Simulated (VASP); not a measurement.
# LaH3 (Fm-3m) in VASP: further runs

The runs below take LaH3 through single point, relaxation of cell and atoms, with PBE.

Program: VASP 6.6.1. These are calculated values, not measurements. Logs are shortened: lines on timing, memory, paths and dates and some standing lists are left out, and cuts for length are marked.

## Step 1: The crystal as given

The structure is cubic, space group Fm-3m (No. 225). The conventional cell has a = 5.569 Å, b = 5.569 Å, c = 5.569 Å, α = 90.00°, β = 90.00°, γ = 90.00°. Around La (site symmetry m-3m) lie 8 H at 2.41 Å. H (site symmetry m-3m) has 8 H at 2.41 Å as nearest neighbours. Around H (site symmetry -43m) lie 4 La at 2.41 Å and 4 H at 2.41 Å.

The cell comes from a database or a generator and needn't be the stable form of this composition.

## Step 2: Single point, PBE

The input, INCAR:

```
SYSTEM = LaH3
PREC     = Accurate       ! precision mode
ENCUT    = 520            ! plane-wave cutoff, eV
EDIFF    = 1E-6           ! SCF threshold, eV
ISMEAR   = 0              ! smearing method
SIGMA    = 0.1            ! smearing width, eV
LREAL    = .False.        ! projectors in reciprocal space
LASPH    = .True.         ! aspherical terms in the spheres
NELM     = 60             ! most SCF steps
ALGO     = Normal         ! electronic algorithm
ISIF     = 2              ! what is computed and relaxed
LWAVE    = .False.        ! write WAVECAR
LCHARG   = .False.        ! write CHGCAR
GGA      = PE             ! functional
NBANDS   = 15             ! bands
```

The input, KPOINTS:

```
Automatic mesh
0
Gamma
  14 14 14
  0 0 0
```

The input, POSCAR:

```
LaH3
1.0
    0.0000000000      2.7844865885      2.7844865885
    2.7844865885      0.0000000000      2.7844865885
    2.7844865885      2.7844865885      0.0000000000
La H
1 3
Direct
    0.0000000000      0.0000000000      0.0000000000
    0.5000000000      0.5000000000      0.5000000000
    0.7500000000      0.7500000000      0.7500000000
    0.2500000000      0.2500000000      0.2500000000
```

Potentials or basis: VASP PAW PBE potentials, release 64 (La, H).

Run with:

```bash
cat potpaw_PBE.64/La/POTCAR potpaw_PBE.64/H/POTCAR > POTCAR
mpirun -np 1 vasp_std > vasp.out
```

OUTCAR:

```text
SYSTEM = LaH3
   PREC = Accurate
   ENCUT = 520
   EDIFF = 1E-6
   ISMEAR = 0
   LREAL = .False.
   LASPH = .True.
   NELM = 60
   ISIF = 2
   GGA = PE

 ion  position               nearest neighbor table
   1  0.000  0.000  0.000-
   2  0.500  0.500  0.500-
   3  0.750  0.750  0.750-
   4  0.250  0.250  0.250-

  LATTYP: Found a face centered cubic cell.
 ALAT       =     5.5689731770

  Lattice vectors:

 A1 = (   0.0000000000,   2.7844865885,   2.7844865885)
 A2 = (   2.7844865885,   0.0000000000,   2.7844865885)
 A3 = (   2.7844865885,   2.7844865885,   0.0000000000)

Analysis of symmetry for initial positions (statically):
=====================================================================
 Subroutine PRICEL returns:
 Original cell was already a primitive cell.

 Routine SETGRP: Setting up the symmetry group for a
 face centered cubic supercell.

 Subroutine GETGRP returns: Found 48 space group operations
 (whereof 48 operations were pure point group operations)
 out of a pool of 48 trial point group operations.

The static configuration has the point symmetry O_h .

Analysis of symmetry for dynamics (positions and initial velocities):
=====================================================================
 Subroutine PRICEL returns:
 Original cell was already a primitive cell.

 Routine SETGRP: Setting up the symmetry group for a
 face centered cubic supercell.

 Subroutine GETGRP returns: Found 48 space group operations
 (whereof 48 operations were pure point group operations)
 out of a pool of 48 trial point group operations.

The dynamic configuration has the point symmetry O_h .

 Subroutine INISYM returns: Found 48 space group operations
 (whereof 48 operations are pure point group operations),
 and found     1 'primitive' translations

----------------------------------------------------------------------------------------

                                     Primitive cell

  volume of cell :      43.1783

  direct lattice vectors                    reciprocal lattice vectors
     0.000000000  2.784486589  2.784486589    -0.179566316  0.179566316  0.179566316
     2.784486589  0.000000000  2.784486589     0.179566316 -0.179566316  0.179566316
     2.784486589  2.784486589  0.000000000     0.179566316  0.179566316 -0.179566316

  length of vectors
     3.937858698  3.937858698  3.937858698     0.311017983  0.311017983  0.311017983

  position of ions in fractional coordinates (direct lattice)
     0.000000000  0.000000000  0.000000000
     0.500000000  0.500000000  0.500000000
     0.750000000  0.750000000  0.750000000
     0.250000000  0.250000000  0.250000000

  ion indices of the primitive-cell ions
   primitive index   ion index
                 1           1
                 2           2
                 3           3
                 4           4

----------------------------------------------------------------------------------------

 KPOINTS: Automatic mesh

Automatic generation of k-mesh.
 Grid dimensions read from file:
 generate k-points for:   14   14   14

 Generating k-lattice:

  Cartesian coordinates                     Fractional coordinates (reciprocal lattice)
    -0.012826165  0.012826165  0.012826165     0.071428571  0.000000000  0.000000000
     0.012826165 -0.012826165  0.012826165     0.000000000  0.071428571  0.000000000
     0.012826165  0.012826165 -0.012826165     0.000000000  0.000000000  0.071428571

  Length of vectors
     0.022215570  0.022215570  0.022215570

  Shift w.r.t. Gamma in fractional coordinates (k-lattice)
     0.000000000  0.000000000  0.000000000

 Subroutine IBZKPT returns following result:
 ===========================================

 Found    104 irreducible k-points:

 Following reciprocal coordinates:
            Coordinates               Weight
  0.000000  0.000000  0.000000      1.000000
  0.071429  0.000000  0.000000      8.000000
  0.142857  0.000000  0.000000      8.000000
  0.214286  0.000000  0.000000      8.000000
  0.285714  0.000000  0.000000      8.000000
  0.357143  0.000000  0.000000      8.000000
[... 16 lines left out ...]
  0.214286  0.142857  0.000000     24.000000
  0.285714  0.142857  0.000000     24.000000
 [... further k-points ...]
   k-points           NKPTS =    104   k-points in BZ     NKDIM =    104   number of bands    NBANDS=     15
   number of dos      NEDOS =    301   number of ions     NIONS =      4
   total plane-waves  NPLWV =  27000
   dimension x,y,z NGX =    30 NGY =   30 NGZ =   30
   dimension x,y,z NGXF=    60 NGYF=   60 NGZF=   60
   ions per type =               1   3
   NGX,Y,Z   is equivalent  to a cutoff of  12.67, 12.67, 12.67 a.u.
   NGXF,Y,Z  is equivalent  to a cutoff of  25.33, 25.33, 25.33 a.u.
 SYSTEM =  LaH3
   PREC   = accura    normal or accurate (medium, high low for compatibility)
   ISTART =      0    job   : 0-new  1-cont  2-samecut
   ICHARG =      2    charge: 1-file 2-atom 10-const
   ISPIN  =      1    spin polarized calculation?
   LNONCOLLINEAR =      F non collinear calculations
   LSORBIT =      F    spin-orbit coupling
   LASPH  =      T    aspherical Exc in radial PAW
   ENCUT  =  520.0 eV  38.22 Ry    6.18 a.u.   7.32  7.32  7.32*2*pi/ulx,y,z
   NELM   =     60;   NELMIN=  2; NELMDL= -5     # of ELM steps
   EDIFF  = 0.1E-05   stopping-criterion for ELM
   LREAL  =      F    real-space projection
   EDIFFG = 0.1E-04   stopping-criterion for IOM
   NSW    =      0    number of steps for IOM
   IBRION =     -1    ionic relax: 0-MD 1-quasi-New 2-CG
   NFREE  =      0    steps in history (QN), initial steepest desc. (CG)
   ISIF   =      2    stress and relaxation
   ISYM   =      2    0-nonsym 1-usesym 2-fastsym
   POTIM  = 0.5000    time-step for ionic-motion
   TEBEG  =    0.0;   TEEND  =   0.0 temperature during run
   PSTRESS=    0.0 pullay stress
   NELECT =      14.0000    total number of electrons
   NUPDOWN=      -1.0000    fix difference up-down
   EMIN   =  10.00;   EMAX   =-10.00  energy-range for DOS
   EFERMI =   0.00;   METHOD = LEGACY
   ISMEAR =     0;   SIGMA  =   0.10  broadening in eV -4-tet -1-fermi 0-gaus
   EFERMI_NEDOS =   21; number of points for ismear=-14 and -15
   IALGO  =     38    algorithm
   IMIX   =      4    mixing-type and parameters
     AMIX     =   0.40;   BMIX     =  1.00
     AMIX_MAG =   1.60;   BMIX_MAG =  1.00
  volume/ion in A,a.u.               =      10.79        72.85
  Fermi-wavevector in a.u.,A,eV,Ry     =   1.124680  2.125337 17.210085  1.264906
  Thomas-Fermi vector in A             =   2.261353
   LORBIT       =      0    0 simple, 1 ext, 2 COOP (PROOUT), +10 PAW based schemes
   GGA     = PE    functional components
   LHFCALC =     F    Hartree Fock is set to
   AEXX    =    0.0000 exact exchange contribution
   IVDW    =     0    specifies the selected vdW correction
   LEPSILON=     F    determine dielectric tensor
   LRPA    =     F    only Hartree local field effects (RPA)
 non-spin polarized calculation
 Gauss-broadening in eV      SIGMA  =   0.10
  energy-cutoff  :      520.00
  volume of cell :       43.18
 maximum number of plane-waves:      1211
 NGX is ok and might be reduce to    30
   NGX = 15   NGY = 15   NGZ = 15

 number of electron      13.9999998 magnetization

 Free energy of the ion-electron system (eV)
  ---------------------------------------------------
  ext. energy  EPLUGINS =         0.00000000
  ---------------------------------------------------
  free energy    TOTEN  =       -17.33842019 eV

  energy without entropy =      -17.33808538  energy(sigma->0) =      -17.33825279

 E-fermi :   7.8791     XC(G=0): -10.0198

 val. band max:        7.8036512762   @ k =   0.0714   0.0000   0.0000
 cond. band min:       7.9609205230   @ k =   0.5000   0.0000   0.0000
 fundamental gap:      0.1572692468
 Fermi energy:         7.8791006682

 k-point     1 :       0.0000    0.0000    0.0000
  band No.  band energies     occupation
      1     -25.6492      2.00000
      2      -8.8832      2.00000
      3      -8.8832      2.00000
      4      -8.8832      2.00000
      5      -0.2757      2.00000
      6       4.7233      2.00000
      7       8.1112      0.00103
      8       8.1112      0.00103
      9       8.1112      0.00103
     10       8.1377      0.00026
     11       8.9890      0.00000
     12       8.9890      0.00000
     13       8.9890      0.00000
     14       9.5750      0.00000
     15       9.5750      0.00000

 k-point     2 :       0.0714    0.0000    0.0000
  band No.  band energies     occupation
      1     -25.6430      2.00000
      2      -8.9503      2.00000
      3      -8.8895      2.00000
      4      -8.8895      2.00000
      5      -0.1468      2.00000
      6       4.5354      2.00000
      7       7.8037      1.71404
      8       8.1502      0.00013
      9       8.1502      0.00013
     10       8.3600      0.00000
     11       8.9804      0.00000
     12       8.9804      0.00000
     13       9.2204      0.00000
     14       9.5765      0.00000
     15       9.5767      0.00000

 k-point     3 :       0.1429    0.0000    0.0000
  band No.  band energies     occupation
      1     -25.6257      2.00000
      2      -9.1311      2.00000
      3      -8.9072      2.00000
      4      -8.9072      2.00000
      5       0.2096      2.00000
      6       4.1324      2.00000
      7       7.2162      2.00000
      8       8.2350      0.00000
      9       8.2350      0.00000
     10       8.8503      0.00000
     11       8.9614      0.00000
     12       8.9614      0.00000
     13       9.5649      0.00000
     14       9.5739      0.00000
     15       9.5739      0.00000

 k-point     4 :       0.2143    0.0000    0.0000
  band No.  band energies     occupation
      1     -25.6006      2.00000
      2      -9.3766      2.00000
      3      -8.9326      2.00000
      4      -8.9326      2.00000
      5       0.7063      2.00000
      6       3.7420      2.00000
      7       6.6306      2.00000
      8       8.2766      0.00000
      9       8.2766      0.00000
     10       8.9596      0.00000
     11       8.9596      0.00000
     12       9.2007      0.00000
     13       9.5506      0.00000
     14       9.5506      0.00000
     15       9.5806      0.00000
[... 307 lines left out ...]
 k-point    22 :       0.1429    0.1429    0.0000
  band No.  band energies     occupation
      1     -25.6180      2.00000
      2      -9.1378      2.00000
      3      -8.9511      2.00000
      4      -8.9511      2.00000
      5       0.3697      2.00000
      6       3.9246      2.00000
      7       6.8478      2.00000
      8       8.3627      0.00000
      9       8.3627      0.00000
     10       8.7991      0.00000
     11       9.0942      0.00000
     12       9.0942      0.00000
     13       9.4430      0.00000
     14       9.6481      0.00000
     15       9.7059      0.00000

 k-point    23 :       0.2143    0.1429    0.0000
  band No.  band energies     occupation
      1     -25.5992      2.00000
      2      -9.2964      2.00000
      3      -8.9842      2.00000
      4      -8.9792      2.00000
      5       0.7483      2.00000
      6       3.6062      2.00000
      7       6.2855      2.00000
      8       8.4660      0.00000
      9       8.5422      0.00000
     10       8.9664      0.00000
     11       9.1288      0.00000
     12       9.1516      0.00000
     13       9.4046      0.00000
     14       9.6973      0.00000
     15       9.7773      0.00000

 k-point    24 :       0.2857    0.1429    0.0000
  band No.  band energies     occupation
      1     -25.5746      2.00000
      2      -9.5025      2.00000
      3      -9.0161      2.00000
      4      -9.0152      2.00000
      5       1.2311      2.00000
      6       3.3380      2.00000
      7       5.6989      2.00000
      8       8.5074      0.00000
      9       8.7372      0.00000
     10       8.9614      0.00000
     11       9.1394      0.00000
     12       9.2850      0.00000
     13       9.3925      0.00000
     14       9.6344      0.00000
     15       9.8019      0.00000

 [... further k-points ...]

------------------------ aborting loop because EDIFF is reached ----------------------------------------

  FORCE on cell =-STRESS in cart. coord.  units (eV):
  Direction    XX          YY          ZZ          XY          YZ          ZX
  --------------------------------------------------------------------------------------
  -------------------------------------------------------------------------------------
  Total       -0.0689564     -0.0689564     -0.0689564     -0.0000000     -0.0000000      0.0000000
  in kB       -2.5587017     -2.5587017     -2.5587017     -0.0000000     -0.0000000      0.0000000
  external PRESSURE =      -2.5587017 kB  Pullay stress =       0.0000000 kB

 VOLUME and BASIS-vectors are now :
 -----------------------------------------------------------------------------
  energy-cutoff  :      520.00
  volume of cell :       43.18
      direct lattice vectors                 reciprocal lattice vectors
     0.000000000  2.784486589  2.784486589    -0.179566316  0.179566316  0.179566316
     2.784486589  0.000000000  2.784486589     0.179566316 -0.179566316  0.179566316
     2.784486589  2.784486589  0.000000000     0.179566316  0.179566316 -0.179566316

 POSITION                                       TOTAL-FORCE (eV/Angst)
 -----------------------------------------------------------------------------------
      0.00000      0.00000      0.00000         0.000000     -0.000000      0.000000
      2.78449      2.78449      2.78449         0.000000     -0.000000      0.000000
      4.17673      4.17673      4.17673        -0.000000      0.000000     -0.000000
      1.39224      1.39224      1.39224        -0.000000     -0.000000     -0.000000
 -----------------------------------------------------------------------------------
    total drift:                                0.000000     -0.000000     -0.000000

  FREE ENERGIE OF THE ION-ELECTRON SYSTEM (eV)
  ---------------------------------------------------
  free  energy   TOTEN  =       -17.3384201940 eV

  energy  without entropy=      -17.3380853806  energy(sigma->0) =      -17.33825279
```

Run time: 63 s. Hardware: 1 thread of Intel Xeon Platinum 8488C (Sapphire Rapids), shared host; peak memory 0.23 GiB.

Results:

- Free energy: -17.3384 eV
- Pressure: -0.3 GPa
- Band gap on the k mesh: none (metal or under the smearing width)

Spin-orbit coupling is left out, which matters for the levels of La.

## Step 3: Relaxation of cell and atoms, PBE

This run uses another cell than the first one, of 10.82 Å³/atom, 1.002 times its volume.

The input, INCAR:

```
ALGO = Normal ; EDIFF = 1E-6
EDIFFG = -0.01 ; ENCUT = 600
GGA = PE ; IBRION = 2
ISIF = 3 ; ISMEAR = 0
LASPH = True ; LCHARG = False
LREAL = False ; LWAVE = False
NELM = 80 ; NSW = 100
PREC = Accurate ; SIGMA = 0.1
```

The input, KPOINTS:

```
k-points
0
Gamma
  14 14 14
```

The input, POSCAR:

```
LaH3
1.0
    0.0000000000      2.7864794700      2.7864794700
    2.7864794700      0.0000000000      2.7864794700
    2.7864794700      2.7864794700      0.0000000000
La H
1 3
Direct
    0.0000000000      0.0000000000      0.0000000000
    0.5000000000      0.5000000000      0.5000000000
    0.7500000000      0.7500000000      0.7500000000
    0.2500000000      0.2500000000      0.2500000000
```

Potentials or basis: VASP PAW PBE potentials, release 64 (La, H).

Run with:

```bash
cat potpaw_PBE.64/La/POTCAR potpaw_PBE.64/H/POTCAR > POTCAR
mpirun -np 1 vasp_std > vasp.out
```

Run time: 69 s. Hardware: 1 thread of Intel Xeon Platinum 8488C (Sapphire Rapids), shared host; peak memory 0.25 GiB.

Results (log left out):

- Free energy: -17.3401 eV
- Relaxed volume: 10.78 Å³/atom
- Relaxed cell: a = 3.937 Å, b = 3.937 Å, c = 3.937 Å, α = 60.00°, β = 60.00°, γ = 60.00°
- Space group after relaxing (to 0.05 Å): Fm-3m (No. 225)
- Energy gained by relaxing: 0.0 meV/atom
- Ionic steps: 2
- Pressure after relaxing: -0.1 GPa
- Band gap on the k mesh: none (metal or under the smearing width)

The path:
```
step  energy change (eV)  largest force (eV/Å)  pressure (GPa)  volume (Å³)
   1              0.0000                0.0000           -0.32        43.27
   2             -0.0002                0.0000           -0.08        43.14
```

Final structure:
```cif
data_structure
_symmetry_space_group_name_H-M 'P 1'
_symmetry_Int_Tables_number 1
_cell_length_a 3.9366
_cell_length_b 3.9366
_cell_length_c 3.9366
_cell_angle_alpha 60.000
_cell_angle_beta 60.000
_cell_angle_gamma 60.000
_cell_volume 43.14
loop_
_atom_site_label
_atom_site_type_symbol
_atom_site_fract_x
_atom_site_fract_y
_atom_site_fract_z
_atom_site_occupancy
La1 La 0.00000 0.00000 0.00000 1
H1 H 0.50000 0.50000 0.50000 1
H2 H 0.75000 0.75000 0.75000 1
H3 H 0.25000 0.25000 0.25000 1
```

Levels at points of the mesh, in eV from the Fermi level:
```csv
k point,band 3,band 4,band 5,band 6,band 7,band 8,band 9,band 10,band 11
"(0.00, 0.00, 0.00)",-16.76,-16.76,-8.16,-3.16,0.23,0.23,0.23,0.26,1.11
"(0.50, 0.00, 0.00)",-16.88,-16.88,-6.17,-4.19,-2.32,0.08,0.08,1.19,1.19
"(0.50, 0.50, 0.00)",-17.11,-17.11,-5.76,-5.54,-3.27,1.18,1.18,1.30,1.51
```

The run has no spin-orbit coupling, so splittings on La are missing.

[end of part 1 of 2]
